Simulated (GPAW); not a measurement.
CsAu:

```
CELL_PARAMETERS angstrom
4.25800 0.00000 0.00000
0.00000 4.25800 0.00000
0.00000 0.00000 4.25800
ATOMIC_POSITIONS crystal
Au 0.00000 0.00000 0.00000
Cs 0.50000 0.50000 0.50000
```

Base run:

| Property | Result |
| --- | --- |
| Program | GPAW 26.7.0 |
| Functional | r2SCAN |
| Potentials or basis | GPAW PAW data sets (gpaw-data 1.2.1) |
| Cutoff | 600 eV |
| Basis | pw |
| k mesh | 6 × 6 × 6 |
| Occupations | fermi-dirac, width 0.05 eV |
| Spin | no spin polarisation |

Its results: band gap on the k mesh 1.25 eV, indirect (least direct gap 1.79 eV).

Q: The run is repeated on the same cell with these changes: functional from r2SCAN to TB-mBJ; potentials or basis from GPAW PAW data sets (gpaw-data 1.2.1) to GPAW PAW data sets for LDA (gpaw-data 1.2.1). What comes out?

A: Band gap on the k mesh 1.03 eV, indirect (least direct gap 1.41 eV).

Caveats: spin-orbit coupling is left out, which moves the levels of the heavy elements; a model potential gives levels but no total energy (some runs).

Wall-clock times with 2 atoms in the input: TB-mBJ single point, 36 s; r2SCAN band structure, 3.2 min. They ran on one thread of Arm Neoverse V2. This isn't a like-for-like benchmark. The hosts were shared, so the times are rough.
